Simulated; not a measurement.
# Cu: pressure against volume, part 2 of 2

How stiff is Cu, and at what volume does the pressure vanish? The cell is scaled evenly, atoms carried along, and solved with LAPW, PAW and all-electron datasets made for the crystal.

DFT r²SCAN; a Materials Project cell. «Crystal datasets» are all-electron PAW datasets made for this crystal.

### 7 Volume × 1.025, LAPW

input.yaml

```yaml
crystal:
  lattice:
    - [0.0, 1.8034987776, 1.8034987776]
    - [1.8034987776, 0.0, 1.8034987776]
    - [1.8034987776, 1.8034987776, 0.0]
  atoms:
    - { symbol: Cu, position: [0.0, 0.0, 0.0] }
kpoints:
  mp_grid: { grid: [17, 17, 17] }
scf:
  occupations: { method: fermi_dirac, width: 0.05 }
hamiltonian:
  xc: r2scan
  pseudopotentials: { kind: all_electron, lapw: { basis_error: 0.00025 } }
output:
  forces: true
  stress: true
  eigenvalues: true
```

Log, cut to the lines that bear on the results:

```text
LAPW: plane waves up to 9.478 Å⁻¹, error target 2.5e-4 eV per atom; small_component_spin mean_spin; Cu in spheres of 1.275 Å, 19 of its electrons in bands, Dirac shells []
[...]
Pseudopotentials: kind: all_electron
Pseudopotential: Cu, LAPW, valence charge 19, Koelling and Harmon's equation, gaussian nucleus
Functional definition: r2SCAN
[...]
Crystal: 1 atoms, lattice volume = 11.732 Å³
Basis set: ecut = 342.2941933989288 eV, 169 PW (Γ), exchange–correlation at level 3
Bands: 14, of which v1, the nominal top of the filled ones, is band 10 counted from 1 (9 counted from 0)
Symmetry: 48 space group operations
Space group: Fm-3m (ITA 225), of the structure as read, at distance tolerance 2.3e-5 Å
k-points: 165 of 4913
[...]
SCF iter   1: F=—  HF=-45042.254369 eV  |F-HF|=—  |Δ(HF+E_count)|=         —  Δρ=3.65e-2  dr2=7.30e-2  dr2_τ=2.00e0  ethr=3.83e-4  ⟨swp⟩=2.8  Hψ=16619  notcnv=0
[...]
the basis was enlarged: its passes take 2.9 MiB over the memory plan, 1 of 1 planned eigensolver slots
[...]
SCF iter   7: F=-45041.772201 eV  HF=-45041.772201 eV  |F-HF|=6.32e-9  |Δ(HF+E_count)|=   4.88e-7  Δρ=3.65e-6  dr2=7.93e-10  dr2_τ=1.44e-8  ethr=2.92e-10  ⟨swp⟩=3.0  Hψ=7088  notcnv=0
[...]
SCF converged after 7 iterations
Free energy (F): -45041.772201 eV
[...]
E sigma→0 (E₀):  -45041.771012 eV
Entropy (-TS):   -0.002377 eV (-2.377 meV/atom)
Fermi energy:    16.615281 eV
[...]
--- Forces (eV/Å), atoms counted from 1 ---
  atom   1  Cu    -0.00000000     0.00000000     0.00000000
[...]
--- Stress (GPa, compression-positive) ---
       -4.109405       0.000000      -0.000000
        0.000000      -4.109405       0.000000
       -0.000000       0.000000      -4.109405
  P = ⅓ Tr σ = -4.1094 GPa (-41.094 kbar)
--- Band table (eV; the first three rows and the last of 165) ---
  k-point 0: bands = ["-99.9281", "-55.6861", "-55.6861", "-55.6861", "6.7675", "13.4118", "13.4118", "13.4118", "14.2401", "14.2401", "39.9838", "43.0606", "43.0606", "43.0606"]
[...]
```

It took 16 s on 1 thread, shared host.

Read from it: pressure -4.11 GPa; no gap.

### 8 Volume × 1.025, PAW

input.yaml: that of step 7 with these lines changed.

```diff
@@ -13,3 +13,3 @@
   xc: r2scan
-  pseudopotentials: { kind: all_electron, lapw: { basis_error: 0.00025 } }
+  pseudopotentials: { kind: paw }
 output:
@@ -18 +18,2 @@
   eigenvalues: true
+  efg: { contact_densities: true }
```

Log, cut to the lines that bear on the results:

```text
[...]
Pseudopotentials: kind: paw
Pseudopotential: Cu, paw, valence charge 19, recommended cutoff 500 eV (meta_gga)
Functional definition: r2SCAN
[...]
Crystal: 1 atoms, lattice volume = 11.732 Å³
Basis set: ecut = 500 eV, 307 PW (Γ), exchange–correlation on 80×80×80 points (64 copies of the dense FFT grid, shifted against one another)
Bands: 14, of which v1, the nominal top of the filled ones, is band 10 counted from 1 (9 counted from 0)
Symmetry: 48 space group operations
Space group: Fm-3m (ITA 225), of the structure as read, at distance tolerance 2.3e-5 Å
k-points: 165 of 4913
[...]
SCF iter   1: F=—  HF=-6631.252025 eV  |F-HF|=—  |Δ(HF+E_count)|=         —  Δρ=3.93e-2  dr2=9.90e-2  dr2_τ=8.16e-4  ethr=1.77e-3  ⟨swp⟩=5.7  Hψ=11693  notcnv=0
[...]
SCF iter   6: F=-6631.234206 eV  HF=-6631.234206 eV  |F-HF|=7.59e-8  |Δ(HF+E_count)|=   3.24e-6  Δρ=3.26e-5  dr2=7.92e-8  dr2_τ=6.16e-10  ethr=5.26e-10  ⟨swp⟩=7.2  Hψ=11122  notcnv=0
[...]
SCF converged after 6 iterations
Free energy (F): -6631.234206 eV
[...]
E sigma→0 (E₀):  -6631.233014 eV
Entropy (-TS):   -0.002383 eV (-2.383 meV/atom)
Fermi energy:    16.773141 eV
[...]
--- Forces (eV/Å), atoms counted from 1 ---
  atom   1  Cu    -0.00000000    -0.00000000     0.00000000
[...]
--- Stress (GPa, compression-positive) ---
       -4.046634      -0.000000       0.000000
       -0.000000      -4.046634       0.000000
        0.000000       0.000000      -4.046634
  P = ⅓ Tr σ = -4.0466 GPa (-40.466 kbar)
--- PAW observables at the nuclei: V_zz in 10²¹ V/m², potentials from the cell's mean, atoms counted from 1 ---
  atom   1  Cu V_zz =    -0.000000   η = 0.0000   by run symmetry: forbidden
            electrostatic potential = -3762.451327 V   contact ρ = 147423.582702 e/Å³
--- Band table (eV; the first three rows and the last of 165) ---
  k-point 0: bands = ["-99.7618", "-55.5215", "-55.5215", "-55.5215", "6.9204", "13.5653", "13.5653", "13.5653", "14.3941", "14.3941", "40.1415", "43.0395", "43.0395", "43.0395"]
[...]
```

Wall time 4.4 s (1 thread, shared host).

Read from it: pressure -4.05 GPa; no gap.

### 9 Volume × 1.05, LAPW

input.yaml

```yaml
crystal:
  lattice:
    - [0.0, 1.8180437507, 1.8180437507]
    - [1.8180437507, 0.0, 1.8180437507]
    - [1.8180437507, 1.8180437507, 0.0]
  atoms:
    - { symbol: Cu, position: [0.0, 0.0, 0.0] }
kpoints:
  mp_grid: { grid: [17, 17, 17] }
scf:
  occupations: { method: fermi_dirac, width: 0.05 }
hamiltonian:
  xc: r2scan
  pseudopotentials: { kind: all_electron, lapw: { basis_error: 0.00025 } }
output:
  forces: true
  stress: true
  eigenvalues: true
```

Log, cut to the lines that bear on the results:

```text
LAPW: plane waves up to 9.391 Å⁻¹, error target 2.5e-4 eV per atom; small_component_spin mean_spin; Cu in spheres of 1.286 Å, 19 of its electrons in bands, Dirac shells []
[...]
Pseudopotentials: kind: all_electron
Pseudopotential: Cu, LAPW, valence charge 19, Koelling and Harmon's equation, gaussian nucleus
Functional definition: r2SCAN
[...]
Crystal: 1 atoms, lattice volume = 12.018 Å³
Basis set: ecut = 336.0015424810963 eV, 169 PW (Γ), exchange–correlation at level 3
Bands: 14, of which v1, the nominal top of the filled ones, is band 10 counted from 1 (9 counted from 0)
Symmetry: 48 space group operations
Space group: Fm-3m (ITA 225), of the structure as read, at distance tolerance 2.3e-5 Å
k-points: 165 of 4913
[...]
SCF iter   1: F=—  HF=-45042.232310 eV  |F-HF|=—  |Δ(HF+E_count)|=         —  Δρ=3.52e-2  dr2=7.09e-2  dr2_τ=1.95e0  ethr=3.72e-4  ⟨swp⟩=2.8  Hψ=16651  notcnv=0
[...]
the basis was enlarged: its passes take 2.9 MiB over the memory plan, 1 of 1 planned eigensolver slots
[...]
SCF iter   7: F=-45041.761925 eV  HF=-45041.761925 eV  |F-HF|=7.20e-9  |Δ(HF+E_count)|=   5.77e-7  Δρ=3.90e-6  dr2=9.54e-10  dr2_τ=1.46e-8  ethr=2.99e-10  ⟨swp⟩=3.0  Hψ=7073  notcnv=0
[...]
SCF converged after 7 iterations
Free energy (F): -45041.761925 eV
[...]
E sigma→0 (E₀):  -45041.760625 eV
Entropy (-TS):   -0.002600 eV (-2.600 meV/atom)
Fermi energy:    16.102016 eV
[...]
--- Forces (eV/Å), atoms counted from 1 ---
  atom   1  Cu    -0.00000000     0.00000000     0.00000000
[...]
--- Stress (GPa, compression-positive) ---
       -7.309954      -0.000000       0.000000
       -0.000000      -7.309954      -0.000000
        0.000000      -0.000000      -7.309954
  P = ⅓ Tr σ = -7.3100 GPa (-73.100 kbar)
--- Band table (eV; the first three rows and the last of 165) ---
  k-point 0: bands = ["-100.3753", "-56.1394", "-56.1394", "-56.1394", "6.4508", "12.9788", "12.9788", "12.9788", "13.7757", "13.7757", "39.2748", "42.1590", "42.1590", "42.1590"]
[...]
```

Wall time 16 s (1 thread, shared host).

Read from it: pressure -7.31 GPa; no gap.

### 10 Volume × 1.05, PAW

input.yaml: that of step 9 with these lines changed.

```diff
@@ -13,3 +13,3 @@
   xc: r2scan
-  pseudopotentials: { kind: all_electron, lapw: { basis_error: 0.00025 } }
+  pseudopotentials: { kind: paw }
 output:
@@ -18 +18,2 @@
   eigenvalues: true
+  efg: { contact_densities: true }
```

Log, cut to the lines that bear on the results:

```text
[...]
Pseudopotentials: kind: paw
Pseudopotential: Cu, paw, valence charge 19, recommended cutoff 500 eV (meta_gga)
Functional definition: r2SCAN
[...]
Crystal: 1 atoms, lattice volume = 12.018 Å³
Basis set: ecut = 500 eV, 307 PW (Γ), exchange–correlation on 80×80×80 points (64 copies of the dense FFT grid, shifted against one another)
Bands: 14, of which v1, the nominal top of the filled ones, is band 10 counted from 1 (9 counted from 0)
Symmetry: 48 space group operations
Space group: Fm-3m (ITA 225), of the structure as read, at distance tolerance 2.3e-5 Å
k-points: 165 of 4913
[...]
SCF iter   1: F=—  HF=-6631.242304 eV  |F-HF|=—  |Δ(HF+E_count)|=         —  Δρ=3.93e-2  dr2=1.02e-1  dr2_τ=8.86e-4  ethr=1.77e-3  ⟨swp⟩=5.8  Hψ=11628  notcnv=0
[...]
SCF converged after 6 iterations
Free energy (F): -6631.224027 eV
[...]
E sigma→0 (E₀):  -6631.222723 eV
Entropy (-TS):   -0.002609 eV (-2.609 meV/atom)
Fermi energy:    16.254525 eV
[...]
--- Forces (eV/Å), atoms counted from 1 ---
  atom   1  Cu    -0.00000000     0.00000000     0.00000000
[...]
--- Stress (GPa, compression-positive) ---
       -7.272664       0.000000      -0.000000
        0.000000      -7.272664      -0.000000
        0.000000      -0.000000      -7.272664
  P = ⅓ Tr σ = -7.2727 GPa (-72.727 kbar)
--- PAW observables at the nuclei: V_zz in 10²¹ V/m², potentials from the cell's mean, atoms counted from 1 ---
  atom   1  Cu V_zz =    -0.000000   η = 0.0000   by run symmetry: forbidden
            electrostatic potential = -3761.982860 V   contact ρ = 147422.728320 e/Å³
--- Band table (eV; the first three rows and the last of 165) ---
  k-point 0: bands = ["-100.2144", "-55.9801", "-55.9801", "-55.9801", "6.5987", "13.1273", "13.1273", "13.1273", "13.9246", "13.9246", "39.4265", "42.1387", "42.1387", "42.1387"]
[...]
```

Run time: 4.5 s. Hardware: 1 thread, shared host.

This run gives: pressure -7.27 GPa; no gap.

### 11 Volume × 1.05, crystal datasets

input.yaml: that of step 10 with these lines changed.

```diff
@@ -13,3 +13,3 @@
   xc: r2scan
-  pseudopotentials: { kind: paw }
+  pseudopotentials: { kind: all_electron, datasets: crystal }
 output:
```

Log, cut to the lines that bear on the results:

```text
[...]
Pseudopotentials: kind: all_electron
Pseudopotential: Cu, paw, valence charge 11, recommended cutoff 300 eV (normal), Koelling and Harmon's equation, gaussian nucleus
Functional definition: r2SCAN
[...]
Crystal: 1 atoms, lattice volume = 12.018 Å³
Basis set: ecut = 300 eV, 137 PW (Γ), exchange–correlation on 60×60×60 points (27 copies of the dense FFT grid, shifted against one another)
Bands: 10, of which v1, the nominal top of the filled ones, is band 6 counted from 1 (5 counted from 0)
Symmetry: 48 space group operations
Space group: Fm-3m (ITA 225), of the structure as read, at distance tolerance 2.3e-5 Å
k-points: 165 of 4913
[...]
SCF iter   1: F=—  HF=-45042.296742 eV  |F-HF|=—  |Δ(HF+E_count)|=         —  Δρ=1.50e-1  dr2=2.14e0  dr2_τ=1.65e-3  ethr=1.92e-2  ⟨swp⟩=2.0  Hψ=9681  notcnv=0
[...]
In the spheres:  the bands' charges fall short by 9.6e-7 e at most (sound up to 1e-3)
Fermi energy:    16.101873 eV
[...]
  The terms above E_closure are by the made datasets' own strengths, without shells solved beside the bands.
--- Forces (eV/Å), atoms counted from 1 ---
  atom   1  Cu     0.00000000     0.00000000    -0.00000000
[...]
--- Stress (GPa, compression-positive) ---
       -7.260546      -0.000000       0.000000
       -0.000000      -7.260546       0.000000
        0.000000       0.000000      -7.260546
  P = ⅓ Tr σ = -7.2605 GPa (-72.605 kbar)
--- PAW observables at the nuclei: V_zz in 10²¹ V/m², potentials from the cell's mean, atoms counted from 1 ---
  atom   1  Cu V_zz =    -0.000000   η = 0.0000   by run symmetry: forbidden
            electrostatic potential = -3761.814564 V   contact ρ = 147407.984567 e/Å³
--- Band table (eV; the first three rows and the last of 165) ---
  k-point 0: bands = ["6.4505", "12.9788", "12.9788", "12.9788", "13.7756", "13.7756", "39.2749"]
[...]
```

Run time: 8.6 s. Hardware: 1 thread, shared host.

Read from it: pressure -7.26 GPa; no gap.

### 12 All volumes together

The rows at scale 1 come from earlier runs of the unscaled cell with the same settings.

```
          method  volume (Å³/atom)  F above the lowest (meV/atom)  pressure (GPa)
            LAPW            10.874                           14.6            9.01
            LAPW            11.160                            3.1            3.96
            LAPW            11.446                            0.0           -0.38
            LAPW            11.732                            4.1           -4.11
            LAPW            12.018                           14.4           -7.31
             PAW            10.874                           15.1            9.21
             PAW            11.160                            3.3            4.10
             PAW            11.446                            0.0           -0.28
             PAW            11.732                            3.9           -4.05
             PAW            12.018                           14.1           -7.27
crystal datasets            10.874                              –            9.05
crystal datasets            11.446                              –           -0.34
crystal datasets            12.018                              –           -7.26
```

### 13 What came out

This closing draws on all 2 parts.

```
                      quantity           value
     equilibrium volume (LAPW)  11.419 Å³/atom
           bulk modulus (LAPW)         163 GPa
its pressure derivative (LAPW)             5.1
      equilibrium volume (PAW)  11.426 Å³/atom
            bulk modulus (PAW)         164 GPa
 its pressure derivative (PAW)             5.1
```

**Reading.** A third-order Birch-Murnaghan fit to the LAPW pressures puts zero pressure at 11.42 Å³/atom, -0.2 % from the given cell, with a bulk modulus of 163 GPa. PAW's volume lies +0.06 % and its modulus +0.7 % from LAPW's. No thermal or zero-point expansion is included.
